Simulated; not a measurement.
**BaReH9: Coordination and ¹⁸⁵Re quadrupole coupling**

Cell: a Materials Project structure (computed, not necessarily an observed phase), taken as it stands.

Space group P3 (No. 143); a = 7.1699, c = 7.4832 Å, γ = 120.00°.

| site | Wyckoff | site symmetry | x | y | z |
| --- | --- | --- | --- | --- | --- |
| Ba1 | 1a | 3.. | 0.0000 | 0.0000 | 0.5074 |
| Ba2 | 1c | 3.. | 0.6667 | 0.3333 | 0.1794 |
| Ba3 | 1b | 3.. | 0.3333 | 0.6667 | 0.8075 |
| Re4 | 1a | 3.. | 0.0000 | 0.0000 | 0.0162 |
| Re5 | 1c | 3.. | 0.6667 | 0.3333 | 0.6877 |
| Re6 | 1b | 3.. | 0.3333 | 0.6667 | 0.2931 |
| H7 | 3d | 1 | 0.7700 | 0.7634 | 0.0117 |
| H10 | 3d | 1 | 0.9750 | 0.8197 | 0.1797 |
| H13 | 3d | 1 | 0.0244 | 0.8418 | 0.8553 |
| H16 | 3d | 1 | 0.4171 | 0.1153 | 0.6892 |
| H19 | 3d | 1 | 0.5758 | 0.6845 | 0.2918 |
| H22 | 3d | 1 | 0.6345 | 0.1492 | 0.8487 |
| H25 | 3d | 1 | 0.3645 | 0.5157 | 0.1306 |
| H28 | 3d | 1 | 0.6527 | 0.1564 | 0.5275 |
| H31 | 3d | 1 | 0.3326 | 0.4938 | 0.4527 |

One atom of each set is listed.

The numbers come from a DFT calculation (PBE, plane waves and PAW, scalar-relativistic, 420 eV cutoff, Γ-centred 5×5×4 k-points, Fermi–Dirac smearing 0.02 eV).

Q(¹⁸⁵Re) = 2180 mb.

Task: Order the Re environments from the weakest to the strongest quadrupole coupling.
A. Re6: 9 H at 1.68–1.72 Å
B. Re4: 9 H at 1.67–1.72 Å
C. Re5: 9 H at 1.69–1.72 Å

Result: A (12.7 MHz, η = 0.00), B (105 MHz, η = 0.00), C (195 MHz, η = 0.00).

An axis of threefold or higher order runs through Re6, Re4 and Re5, so V_zz lies along it and η is zero. Like point charges on the first shell alone (each adding as 1/d³) would give another order (Re5 < Re4 < Re6): the covalent part of each bond and the atoms beyond the first shell count as well.

Spin–orbit coupling is left out, which by the program's warning shifts gradients at and beside heavy atoms such as Re by some per cent, and by up to a factor of two.

Run time: the run behind this (33 atoms in its input) took 1.7 min (wall time) on one thread of Arm Neoverse V1. Command: `dft run input.yaml --threads 1 --pin off --max-ram 2560MiB --backend cpu --events-out ev --progress --plain --runs-dir out`. The host was shared, so the time is rough. The program was a development build.
